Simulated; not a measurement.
Single points with r2SCAN, PAW, spin-restricted, at the geometries given.

**Question.** Which of them gave these results: no gap, pressure -0.2 GPa, largest force 0.11 eV/Å, largest positive Bader charge +1.34 e?
A.
Sr2CdPt2 (500 eV, 8×8×8 mesh on the cell that ran, as a rule the primitive one, fermi-dirac 0.0607 eV)
```
Pt Cd Sr
1.0
    -2.28250    2.97107    4.59915
     4.56500    0.00000    0.00000
     2.28250    2.97107   -4.59915
Pt Cd Sr
2 1 2
Direct
  0.73034 0.50000 0.73034
  0.26966 0.50000 0.26966
  0.00000 0.00000 0.00000
  0.69995 0.19995 0.30005
  0.30005 0.80005 0.69995
```
B.
LaI (500 eV, 10×10×4 mesh on the cell that ran, as a rule the primitive one, fermi-dirac 0.1 eV)
```cif
data_structure
_symmetry_space_group_name_H-M 'P6_3/mmc'
_symmetry_Int_Tables_number 194
_cell_length_a 3.9436
_cell_length_b 3.9436
_cell_length_c 9.7477
_cell_angle_alpha 90.000
_cell_angle_beta 90.000
_cell_angle_gamma 120.000
_cell_volume 131.29
loop_
_atom_site_label
_atom_site_type_symbol
_atom_site_symmetry_multiplicity
_atom_site_Wyckoff_symbol
_atom_site_fract_x
_atom_site_fract_y
_atom_site_fract_z
_atom_site_occupancy
I1 I 2 c 0.33333 0.66667 0.25000 1
La1 La 2 a 0.00000 0.00000 0.00000 1
```
C.
LiZnPS4 (500 eV, 6×6×6 mesh on the cell that ran, as a rule the primitive one, fermi-dirac 0.1 eV)
```cif
data_structure
_symmetry_space_group_name_H-M 'I-4'
_symmetry_Int_Tables_number 82
_cell_length_a 5.8316
_cell_length_b 5.8316
_cell_length_c 9.0593
_cell_angle_alpha 90.000
_cell_angle_beta 90.000
_cell_angle_gamma 90.000
_cell_volume 308.08
loop_
_atom_site_label
_atom_site_type_symbol
_atom_site_symmetry_multiplicity
_atom_site_Wyckoff_symbol
_atom_site_fract_x
_atom_site_fract_y
_atom_site_fract_z
_atom_site_occupancy
P1 P 2 d 0.50000 0.00000 0.25000 1
Li1 Li 2 b 0.50000 0.50000 0.00000 1
S1 S 8 g 0.71250 0.77720 0.36520 1
Zn1 Zn 2 a 0.00000 0.00000 0.00000 1
```

**Answer.** A. The others gave LiZnPS4: gap 2.95 eV, -2.3 GPa; LaI: no gap, 1.0 GPa.

Origins: LiZnPS4, a database entry at a rescaled volume; LaI, a database entry at a rescaled volume; Sr2CdPt2, a database entry at a rescaled volume.

Time and hardware: 3 timed runs behind this (inputs of 4 to 7 atoms) took 56 s to 7 min of wall time each, on one thread of Arm Neoverse V2 (where recorded). Some hosts were shared, and the program was a development build.
